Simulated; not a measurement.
# VSe2 (P-3m1): convergence with wavefunction cutoff

Aim: find how far wavefunction cutoff must go before the results for VSe2 settle, at r2SCAN. This setting moves, with any that are tied to it; all else stays.

Program: an electronic-structure code. These are calculated values, not measurements. Logs are shortened: lines on timing, memory, paths and dates and some standing lists are left out, and cuts for length are marked.

## 1. The crystal as given

The structure is trigonal, space group P-3m1 (No. 164). Conventional cell: a = 3.355 Å, b = 3.355 Å, c = 6.134 Å, α = 90.00°, β = 90.00°, γ = 120.00°. Around Se (site symmetry 3m) lie 3 V at 2.47 Å. V (site symmetry -3m) has 6 Se at 2.47 Å as nearest neighbours.

## 2. With wavefunction cutoff 200 eV

Input file input.yaml:

```yaml
crystal:
  lattice:
    - [3.355, 0.0, 0.0]
    - [-1.6775, 2.9055152297, 0.0]
    - [0.0, 0.0, 6.134]
  atoms:
    - { symbol: Se, position: [0.6666666667, 0.3333333333, 0.75] }
    - { symbol: Se, position: [0.3333333333, 0.6666666667, 0.25] }
    - { symbol: V, position: [0.0, 0.0, 0.0], spin: 2.0 }
hamiltonian:
  xc: r2scan
  pseudopotentials: { kind: paw }
magnetization:
  spin_polarized: true
kpoints:
  mp_grid: { grid: [8, 8, 4] }
scf:
  occupations: { method: gaussian, width: 0.05 }
output:
  forces: true
  stress: true
  eigenvalues: true
basis:
  ecutwfc: "200 eV"
```

Potentials or basis: built-in PAW.

Started as:

```bash
$ dft run input.yaml --threads 2 --pin off --max-ram 5632MiB --backend cpu --events-out ev --progress --plain --runs-dir out
```

Wall time 6.1 s (2 threads of Arm Neoverse V2, shared host); peak memory 0.35 GiB.

What came out:

| Item | Value |
| --- | --- |
| Free energy | -13862.6162 eV |
| Pressure | 0.7 GPa |
| Largest force | 0.166 eV/Å |
| Band gap on the k mesh | none (metal or under the smearing width) |
| Net moment | 1.06 μB per cell |
| Absolute moment | 1.88 μB per cell |
| Site moments | Se -0.15; V +1.27 μB |

## 3. With wavefunction cutoff 250 eV

input.yaml, as its differences from that of step 2:

```diff
@@ -23,2 +23,2 @@
 basis:
-  ecutwfc: "200 eV"
+  ecutwfc: "250 eV"
```

Potentials or basis: built-in PAW.

Started as:

```bash
$ dft run input.yaml --threads 2 --pin off --max-ram 5632MiB --backend cpu --events-out ev --progress --plain --runs-dir out
```

Run time: 6.8 s. Hardware: 2 threads of Arm Neoverse V2, shared host; peak memory 0.39 GiB.

Results:

| Property | Result |
| --- | --- |
| Free energy | -13873.6400 eV |
| Pressure | 3.5 GPa |
| Largest force | 0.065 eV/Å |
| Band gap on the k mesh | none (metal or under the smearing width) |
| Net moment | 1.06 μB per cell |
| Absolute moment | 1.75 μB per cell |
| Site moments | Se -0.12; V +1.20 μB |

## 4. With wavefunction cutoff 300 eV

input.yaml, as its differences from that of step 3:

```diff
@@ -23,2 +23,2 @@
 basis:
-  ecutwfc: "250 eV"
+  ecutwfc: "300 eV"
```

Started as:

```bash
$ dft run input.yaml --threads 2 --pin off --max-ram 5632MiB --backend cpu --events-out ev --progress --plain --runs-dir out
```

It took 8.1 s on 2 threads of Arm Neoverse V2, shared host; peak memory 0.42 GiB.

What came out:

| Property | Result |
| --- | --- |
| Free energy | -13875.5541 eV |
| Pressure | 3.8 GPa |
| Largest force | 0.151 eV/Å |
| Band gap on the k mesh | none (metal or under the smearing width) |
| Net moment | 1.06 μB per cell |
| Absolute moment | 1.73 μB per cell |
| Site moments | Se -0.12; V +1.18 μB |

## 5. With wavefunction cutoff 350 eV

input.yaml, as its differences from that of step 4:

```diff
@@ -23,2 +23,2 @@
 basis:
-  ecutwfc: "300 eV"
+  ecutwfc: "350 eV"
```

Started as:

```bash
$ dft run input.yaml --threads 2 --pin off --max-ram 5632MiB --backend cpu --events-out ev --progress --plain --runs-dir out
```

It took 10 s on 2 threads of Arm Neoverse V2, shared host; peak memory 0.48 GiB.

What came out:

```
Free energy            : -13875.7747 eV
Pressure               : 3.9 GPa
Largest force          : 0.162 eV/Å
Band gap on the k mesh : none (metal or under the smearing width)
Net moment             : 1.06 μB per cell
Absolute moment        : 1.72 μB per cell
Site moments           : Se -0.12; V +1.18 μB
```

## 6. With wavefunction cutoff 400 eV

input.yaml, as its differences from that of step 5:

```diff
@@ -23,2 +23,2 @@
 basis:
-  ecutwfc: "350 eV"
+  ecutwfc: "400 eV"
```

Potentials or basis: built-in PAW.

Started as:

```bash
$ dft run input.yaml --threads 2 --pin off --max-ram 5632MiB --backend cpu --events-out ev --progress --plain --runs-dir out
```

Wall time 12 s (2 threads of Arm Neoverse V2, shared host); peak memory 0.52 GiB.

The run converged. Its results:

| Item | Value |
| --- | --- |
| Free energy | -13875.7917 eV |
| Pressure | 3.9 GPa |
| Largest force | 0.159 eV/Å |
| Band gap on the k mesh | none (metal or under the smearing width) |
| Net moment | 1.05 μB per cell |
| Absolute moment | 1.72 μB per cell |
| Site moments | Se -0.12; V +1.18 μB |

## 7. With wavefunction cutoff 450 eV

input.yaml, as its differences from that of step 6:

```diff
@@ -23,2 +23,2 @@
 basis:
-  ecutwfc: "400 eV"
+  ecutwfc: "450 eV"
```

Started as:

```bash
$ dft run input.yaml --threads 2 --pin off --max-ram 5632MiB --backend cpu --events-out ev --progress --plain --runs-dir out
```

Run time: 14 s. Hardware: 2 threads of Arm Neoverse V2, shared host; peak memory 0.53 GiB.

Results (log left out):

```yaml
Free_energy: -13875.7951 eV
Pressure: 3.9 GPa
Largest_force: 0.158 eV/Å
Band_gap_on_the_k_mesh: none (metal or under the smearing width)
Net_moment: 1.05 μB per cell
Absolute_moment: 1.72 μB per cell
Site_moments: Se -0.12; V +1.18 μB
```

## 8. With wavefunction cutoff 500 eV

input.yaml, as its differences from that of step 7:

```diff
@@ -23,2 +23,2 @@
 basis:
-  ecutwfc: "450 eV"
+  ecutwfc: "500 eV"
```

Started as:

```bash
$ dft run input.yaml --threads 2 --pin off --max-ram 5632MiB --backend cpu --events-out ev --progress --plain --runs-dir out
```

Wall time 15 s (2 threads of Arm Neoverse V2, shared host); peak memory 0.56 GiB.

It converged, with:

```
Free energy            : -13875.7974 eV
Pressure               : 3.9 GPa
Largest force          : 0.159 eV/Å
Band gap on the k mesh : none (metal or under the smearing width)
Net moment             : 1.06 μB per cell
Absolute moment        : 1.72 μB per cell
Site moments           : Se -0.12; V +1.18 μB
```

## 9. With wavefunction cutoff 600 eV

input.yaml, as its differences from that of step 8:

```diff
@@ -23,2 +23,2 @@
 basis:
-  ecutwfc: "500 eV"
+  ecutwfc: "600 eV"
```

Potentials or basis: built-in PAW.

Started as:

```bash
$ dft run input.yaml --threads 2 --pin off --max-ram 5632MiB --backend cpu --events-out ev --progress --plain --runs-dir out
```

Run time: 18 s. Hardware: 2 threads of Arm Neoverse V2, shared host; peak memory 0.64 GiB.

The run converged. Its results:

```yaml
Free_energy: -13875.7994 eV
Pressure: 3.9 GPa
Largest_force: 0.159 eV/Å
Band_gap_on_the_k_mesh: none (metal or under the smearing width)
Net_moment: 1.06 μB per cell
Absolute_moment: 1.72 μB per cell
Site_moments: Se -0.12; V +1.18 μB
```

## 10. With wavefunction cutoff 800 eV

input.yaml, as its differences from that of step 9:

```diff
@@ -23,2 +23,2 @@
 basis:
-  ecutwfc: "600 eV"
+  ecutwfc: "800 eV"
```

Potentials or basis: built-in PAW.

Started as:

```bash
$ dft run input.yaml --threads 2 --pin off --max-ram 5632MiB --backend cpu --events-out ev --progress --plain --runs-dir out
```

What it wrote:

```text
Warning: RAYON_NUM_THREADS=2 ignored (pool sized by the plan → 2); use --threads N
Engine: dft, aarch64-unknown-linux-gnu
Pseudopotentials: kind: paw
Pseudopotential: Se, paw, valence charge 16, recommended cutoff 500 eV (meta_gga), Se.paw
Pseudopotential: V, paw, valence charge 13, recommended cutoff 500 eV (meta_gga), V.paw
Functional definition: r2SCAN
  parameter k0 = 0.174
  parameter k1 = 0.065
  parameter a1 = 4.9479
  exchange = r2scan_x(k0 = k0, k1 = k1, a1 = a1)
  correlation = r2scan_c
Crystal: 3 atoms, lattice volume = 59.794 Å³
Basis set: ecut = 800 eV, 3035 PW (Γ), exchange–correlation on 128×128×240 points (64 copies of the dense FFT grid, shifted against one another)
Bands: 29, of which v1, the nominal top of the filled ones, is band 23 counted from 1 (22 counted from 0)
Symmetry: 12 space group operations
Space group: P-3m1 (ITA 164), of the structure as read, at distance tolerance 3.9e-5 Å
Magnetic group: BNS 164.85 (UNI 1315), of the structure as read, at distance tolerance 3.9e-5 Å
k-points: 35 of 256
Non-local potential: Se, projectors of the file, l = 0: 2, l = 1: 2, l = 2: 3, l = 3: 1
Non-local potential: V, projectors of the file, l = 0: 3, l = 1: 2, l = 2: 3, l = 3: 1
PAW form: soft (Blöchl's): semilocal exchange-correlation on the pseudo side does not see the compensation charge
PAW frozen core: Se, regenerated for the run's functional (the file was generated under x = pbe(κ = 0.804, μ = 0.2195149727645171), c = pbe(β = 0.06672455060314922))
PAW frozen core: V, regenerated for the run's functional (the file was generated under x = pbe(κ = 0.804, μ = 0.2195149727645171), c = pbe(β = 0.06672455060314922))
PAW one-centre angular grid: Se, 590 points (default); XC on 160 Gauss nodes
PAW one-centre angular grid: V, 590 points (default); XC on 160 Gauss nodes
Initial density: superposition of atomic densities (chi_scale 0.1, normalization cell, long waves kept (reshape's long-wave potential 0.07 eV rms))
Starting moments: Σ|m| = 2 μB on 1 of 3 sites
Initial wavefunctions: pseudopotential atomic-orbital guess
Functional: x = r2scan, c = r2scan; τ floored in thin density (d = 2e-4 eV/Å³)
SCF iter   1: F=—  HF=-13875.789917 eV  |F-HF|=—  |Δ(HF+E_count)|=         —  Δρ=2.90e-2 (↑2.17e-2 ↓2.90e-2)  dr2=4.37e0  dr2_τ=1.61e-2  dr2_m=8.27e-2  M=1.288 μB ∫|m|=2.027 μB  β_m=0.84  ethr=3.10e-3  ⟨swp⟩=5.8  Hψ=7605  notcnv=0
[... 13 lines left out ...]
SCF iter  11: F=—  HF=-13875.800255 eV  |F-HF|=—  |Δ(HF+E_count)|=   6.07e-4  Δρ=7.88e-4 (↑7.88e-4 ↓5.39e-4)  dr2=4.90e-4  dr2_τ=9.19e-6  dr2_m=1.93e-4  M=1.044 μB ∫|m|=1.669 μB  β_m=1.00  ethr=4.87e-6  ⟨swp⟩=2.0  Hψ=3952  notcnv=0  defer=124  κ⁻¹=8.3e-4(r=6)
SCF iter  12: F=—  HF=-13875.800143 eV  |F-HF|=—  |Δ(HF+E_count)|=   1.12e-4  Δρ=7.75e-4 (↑7.75e-4 ↓7.21e-4)  dr2=1.37e-4  dr2_τ=1.47e-5  dr2_m=2.83e-4  M=1.045 μB ∫|m|=1.669 μB  β_m=1.00  ethr=1.09e-6  ⟨swp⟩=2.0  Hψ=3424  notcnv=0  defer=124  κ⁻¹=2.4e-4(r=7)
SCF iter  13: F=—  HF=-13875.801580 eV  |F-HF|=—  |Δ(HF+E_count)|=   1.44e-3  Δρ=2.27e-4 (↑2.24e-4 ↓2.27e-4)  dr2=2.64e-5  dr2_τ=1.25e-6  dr2_m=1.96e-5  M=1.056 μB ∫|m|=1.747 μB  β_m=1.00  ethr=3.04e-7  ⟨swp⟩=2.5  Hψ=3660  notcnv=0  defer=124  κ⁻¹=6.5e-5(r=8)
SCF iter  14: F=—  HF=-13875.801411 eV  |F-HF|=—  |Δ(HF+E_count)|=   1.69e-4  Δρ=1.62e-4 (↑1.62e-4 ↓7.18e-5)  dr2=1.37e-5  dr2_τ=4.66e-7  dr2_m=3.99e-6  M=1.057 μB ∫|m|=1.754 μB  β_m=1.00  ethr=5.86e-8  ⟨swp⟩=2.0  Hψ=3636  notcnv=0  defer=124  κ⁻¹=2.2e-5(r=8)
SCF iter  15: F=—  HF=-13875.801477 eV  |F-HF|=—  |Δ(HF+E_count)|=   6.58e-5  Δρ=4.44e-5 (↑4.44e-5 ↓3.76e-5)  dr2=2.27e-6  dr2_τ=2.86e-8  dr2_m=7.44e-8  M=1.056 μB ∫|m|=1.742 μB  β_m=1.00  ethr=3.04e-8  ⟨swp⟩=2.0  Hψ=3618  notcnv=0  defer=124  κ⁻¹=2.3e-5(r=8)
SCF iter  16: F=—  HF=-13875.801483 eV  |F-HF|=—  |Δ(HF+E_count)|=   6.15e-6  Δρ=3.31e-5 (↑3.31e-5 ↓2.65e-5)  dr2=1.32e-6  dr2_τ=1.26e-8  dr2_m=1.97e-7  M=1.056 μB ∫|m|=1.737 μB  β_m=1.00  ethr=5.05e-9  ⟨swp⟩=2.1  Hψ=3622  notcnv=0  defer=124  κ⁻¹=1.2e-5(r=8)
SCF iter  17: F=—  HF=-13875.801483 eV  |F-HF|=—  |Δ(HF+E_count)|=   2.29e-7  Δρ=1.27e-5 (↑1.27e-5 ↓1.14e-5)  dr2=2.33e-7  dr2_τ=2.30e-9  dr2_m=3.45e-8  M=1.055 μB ∫|m|=1.736 μB  β_m=1.00  ethr=2.94e-9  ⟨swp⟩=2.0  Hψ=3604  notcnv=0  defer=124  κ⁻¹=1.2e-5(r=8)
SCF iter  18: F=—  HF=-13875.801483 eV  |F-HF|=—  |Δ(HF+E_count)|=   5.30e-7  Δρ=7.21e-6 (↑5.99e-6 ↓7.21e-6)  dr2=2.64e-8  dr2_τ=1.00e-9  dr2_m=9.31e-9  M=1.056 μB ∫|m|=1.737 μB  β_m=1.00  ethr=5.18e-10  ⟨swp⟩=2.0  Hψ=3607  notcnv=0  defer=124  κ⁻¹=2.2e-5(r=8)
SCF iter  19: F=—  HF=-13875.801483 eV  |F-HF|=—  |Δ(HF+E_count)|=   1.61e-8  Δρ=4.97e-6 (↑4.97e-6 ↓4.11e-6)  dr2=1.34e-8  dr2_τ=4.24e-10  dr2_m=3.80e-9  M=1.056 μB ∫|m|=1.737 μB  β_m=1.00  ethr=5.87e-11  ⟨swp⟩=2.0  Hψ=3604  notcnv=0  defer=124  κ⁻¹=7.1e-6(r=8)
SCF iter  20: F=—  HF=-13875.801483 eV  |F-HF|=—  |Δ(HF+E_count)|=   1.37e-8  Δρ=2.18e-6 (↑2.18e-6 ↓1.57e-6)  dr2=4.76e-9  dr2_τ=7.02e-11  dr2_m=2.86e-10  M=1.056 μB ∫|m|=1.737 μB  β_m=1.00  ethr=2.98e-11  ⟨swp⟩=2.0  Hψ=3606  notcnv=0  defer=124  κ⁻¹=2.7e-6(r=8)
SCF iter  21: F=-13875.801483 eV  HF=-13875.801483 eV  |F-HF|=4.81e-9  |Δ(HF+E_count)|=   3.07e-9  Δρ=1.86e-6 (↑1.86e-6 ↓1.30e-6)  dr2=7.60e-9  dr2_τ=3.64e-11  dr2_m=6.53e-11  M=1.056 μB ∫|m|=1.737 μB  ethr=1.06e-11  ⟨swp⟩=6.9  Hψ=7952  notcnv=0
SCF 1 converged in 21 iterations: F = -13875.801483 eV  dr2 = 7.60e-9
this state was not tested for a lower state beside it, because the mixer in use, unlike msr1, does not test its closes by its own steps (another_mixer; see scf.mixing.algorithm and scf.lower_state_search)
SCF converged after 21 iterations
Magnetization: 1.0555 μB (23.0278 up, 21.9722 down)
Absolute magnetization: 1.7222 μB (∫|ρ↑−ρ↓|, with the PAW one-centre terms)
Spin contamination: 0.1321 ħ² per cell (⟨S²⟩ above its minimum at these occupations)
Per-site moments (μB) at R_I (Å): [(-0.11761070602464818, 1.0191029837293273), (-0.11761070602464813, 1.0191029837293273), (1.1780007437447941, 1.0191029837293273)]
Free energy (F): -13875.801483 eV
Harris-Foulkes:  -13875.801483 eV  (|F-HF|=4.81e-9)
Internal energy: -13875.799856 eV  (E = F + TS)
E sigma→0 (E₀):  -13875.800670 eV
Entropy (-TS):   -0.001627 eV (-0.542 meV/atom)
Fermi energy:    10.719277 eV
--- Per-component energies (eV) ---
  E_band       = -957.649710
  E_kinetic    = 575.237050
  E_local      = -6055.433791  (includes V_loc(G=0)·N_el)
  E_nonlocal   = -1235.692478
  E_hartree    = 2961.853713
  E_xc         = -324.414507
  E_vxc        = -397.134243  (∫ρ·V_xc dr)
  E_paw        = -4971.509857  (= ΣΔE_a)
  E_vpaw       = 209.086036  (= ΣTr[D̂ρ^β])
  E_aug_tail   = 0.000014  (compensation charges beyond the density's cutoff)
  E_vtau       = 22.578812  (kinetic-family band-sum trace: ∫τ·v_τ [+ j·A + Jᵃ·Aᵃ] dr)
  E_ewald      = -4822.044678
  E_core_change = -3.795321  (= ΣΔE_core)
  E_smearing   = -0.001627  (= −TS)
  E_closure    = -0.000000  (closes the sum)
  Σ components = -13875.801483   (vs F -13875.801483, Δ=0.00e0)
--- Forces (eV/Å), atoms counted from 1 ---
  atom   1  Se     0.00000000    -0.00000000    -0.15895150
  atom   2  Se     0.00000000     0.00000000     0.15895150
  atom   3  V     -0.00000000     0.00000000     0.00000000
  max |Σ_I F_I| component: 2.31e-18 eV/Å
--- Stress (GPa, compression-positive) ---
        4.288253       0.000000       0.000000
       -0.000000       4.288253       0.000000
        0.000000       0.000000       3.030756
  P = ⅓ Tr σ = 3.8691 GPa (38.691 kbar)
--- Band table (eV; the first three rows and the last of 70) ---
  k-point 0 ↑: bands = ["-57.3925", "-37.7900", "-37.7900", "-37.7892", "-37.7892", "-37.7615", "-37.7615", "-37.7610", "-37.7610", "-37.7480", "-37.7472", "-30.0922", "-30.0856", "-30.0856", "-4.5280", "-3.0001", "4.4011", "7.9050", "7.9050", "9.7647", "9.7647", "9.9438", "10.2764", "11.5625", "11.5625", "13.9811", "13.9811", "17.5300", "17.6400"]
  k-point 1 ↑: bands = ["-57.3925", "-37.7900", "-37.7900", "-37.7891", "-37.7891", "-37.7614", "-37.7614", "-37.7610", "-37.7610", "-37.7479", "-37.7473", "-30.0922", "-30.0856", "-30.0856", "-4.3974", "-3.2223", "4.9584", "7.9184", "7.9184", "8.7468", "9.7617", "9.7617", "10.6164", "11.4763", "11.4763", "14.1062", "14.1062", "17.6395", "18.6981"]
  k-point 2 ↑: bands = ["-57.3925", "-37.7901", "-37.7901", "-37.7891", "-37.7891", "-37.7613", "-37.7613", "-37.7612", "-37.7612", "-37.7477", "-37.7475", "-30.0923", "-30.0856", "-30.0856", "-4.2001", "-3.5058", "5.8687", "7.5078", "7.9319", "7.9319", "9.7588", "9.7588", "10.6985", "11.3959", "11.3959", "14.2274", "14.2274", "17.8212", "19.5976"]
  k-point 34 ↓: bands = ["-55.7416", "-37.8240", "-37.8231", "-37.8222", "-37.8219", "-37.7853", "-37.7852", "-37.7846", "-37.7839", "-37.7629", "-37.7629", "-28.5517", "-28.5262", "-28.3378", "-2.4515", "-2.3690", "5.3361", "5.6436", "6.6638", "7.0470", "7.9493", "8.2345", "12.0045", "12.5519", "12.6917", "13.6850", "14.4457", "17.6201", "18.2412"]
```

Run time: 29 s. Hardware: 2 threads of Arm Neoverse V2, shared host; peak memory 0.81 GiB.

What came out:

* Free energy: -13875.8015 eV
* Pressure: 3.9 GPa
* Largest force: 0.159 eV/Å
* Band gap on the k mesh: none (metal or under the smearing width)
* Net moment: 1.06 μB per cell
* Absolute moment: 1.72 μB per cell
* Site moments: Se -0.12; V +1.18 μB

## 11. Result

```csv
wavefunction cutoff,"energy less the tightest run, at zero smearing (meV/atom)",pressure (GPa),largest force (eV/Å),absolute moment (μB),SCF cycles,CPU time (s),peak memory (GiB)
200 eV,4395.04,0.67,0.166,1.88,24,12,0.35
250 eV,720.45,3.50,0.065,1.75,22,13,0.39
300 eV,82.46,3.79,0.151,1.73,20,16,0.42
350 eV,8.93,3.88,0.162,1.72,21,19,0.48
400 eV,3.26,3.86,0.159,1.72,21,23,0.52
450 eV,2.13,3.86,0.158,1.72,21,27,0.53
500 eV,1.35,3.86,0.159,1.72,21,30,0.56
600 eV,0.69,3.87,0.159,1.72,21,36,0.64
800 eV,0.00,3.87,0.159,1.72,21,57,0.81
```

Against the tightest run, the energy stays within 1 meV/atom from 600 eV on; the pressure stays within 0.1 GPa from 300 eV on; the largest force stays within 0.005 eV/Å from 350 eV on; the absolute moment stays within 0.02 μB from 300 eV on. The tightest run that finished is the yardstick and may itself not be fully converged.

Caveats: the magnetic or orbital state may not be the lowest; the PAW data sets come from PBE, with cores solved anew for the run's functional, which leaves a small shift of forces and pressure.
